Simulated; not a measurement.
# CaF₂ (Fm-3m), a vibration from a frozen displacement

Theory: DFT r2SCAN, scalar-relativistic, plane waves, PAW. The runs took a 500 eV cutoff, a Γ-centred 4×4×4 mesh and Gaussian smearing (0.05 eV). No spin polarisation. Energies are free energies at this smearing, counted from the undisturbed cell; pressure is positive in compression.

The starting cell (relaxed at this level):

```xyz
12
Lattice="5.4389 0.0000 0.0000 0.0000 -5.4389 0.0000 0.0000 0.0000 -5.4389" Properties=species:S:1:pos:R:3 pbc="T T T"
Ca    0.0000    0.0000    0.0000
Ca    2.7194   -2.7194    0.0000
Ca    2.7194    0.0000   -2.7194
Ca    0.0000   -2.7194   -2.7194
F     1.3597   -1.3597   -1.3597
F     4.0792   -4.0792   -1.3597
F     4.0792   -1.3597   -4.0792
F     1.3597   -4.0792   -4.0792
F     4.0792   -4.0792   -4.0792
F     1.3597   -1.3597   -4.0792
F     1.3597   -4.0792   -1.3597
F     4.0792   -1.3597   -1.3597
```

Atom 5 (F) is moved by x along the Cartesian unit vector (0.000, 0.000, 1.000); the cell and all other atoms stay fixed. The cell's volume is 160.89 Å³; the moved atoms weigh 18.998 u together and the others 293.301 u. Some rows repeat others by symmetry and weren't run.

| x (Å) | ΔE (meV/cell) | total force on the moved atoms along the move (eV/Å) | pressure (GPa) |
| --- | --- | --- | --- |
| -0.4500 | 576.46 | 2.7377 | 1.5157 |
| -0.3750 | 392.10 | 2.1891 | 1.0515 |
| -0.3000 | 246.78 | 1.6938 | 0.6752 |
| -0.2250 | 137.03 | 1.2379 | 0.3847 |
| -0.1500 | 60.35 | 0.8102 | 0.1783 |
| -0.0750 | 15.00 | 0.4006 | 0.0550 |
| 0.0000 | 0.00 | 0.0000 | 0.0140 |
| 0.0750 | 15.00 | -0.4006 | 0.0550 |
| 0.1500 | 60.35 | -0.8102 | 0.1783 |
| 0.2250 | 137.03 | -1.2379 | 0.3847 |
| 0.3000 | 246.78 | -1.6938 | 0.6752 |
| 0.3750 | 392.10 | -2.1891 | 1.0515 |
| 0.4500 | 576.46 | -2.7377 | 1.5157 |

Question: What frequency belongs to this motion?

Answer: The force constant is k = −dF/dx = 5.341 eV/Å², from the parabola through x = -0.0750, 0 and 0.0750. In every cell the moved atoms swing against the rest, so the mass is μ = m₁m₂/(m₁ + m₂) = 17.843 u, and ν̃ = 521.5 cm⁻¹ × √(|k|/μ) = 285 cm⁻¹. The pattern needn't be a normal mode: ν̃² is then a weighted mean of the squared nonzero frequencies at the zone centre of this cell, taken without macroscopic field, so it lies between the lowest and the highest of them.

Question: How far does the harmonic law reach?

Answer: At x = -0.450 Å, kx²/2 = 540.81 meV against the computed 576.46 meV (+6.6 %): the well is still close to harmonic there.

Question: The pressure changes with x². What does that say about the frequency under compression?

Answer: With E = k(V)x²/2, k ∝ V^(−2γ) and x scaling with the cell as V^(1/3), P − P0 = −∂E/∂V = (2γ − 2/3) ΔE/V. At x = 0.1500 Å, V(P − P0) = 160.89 × 0.16439 / 160.2 eV = 165.08 meV and ΔE = 60.35 meV, so γ = 1/3 + V(P − P0)/(2ΔE) = 1.70. This is the Grüneisen parameter of the motion under uniform scaling of the cell: shrinking the cell evenly by 1 % in volume raises the frequency by about 1.70 %.

Cost: 7 runs of about 3.6 core-minutes in all, on Arm Neoverse V2 (shared hosts).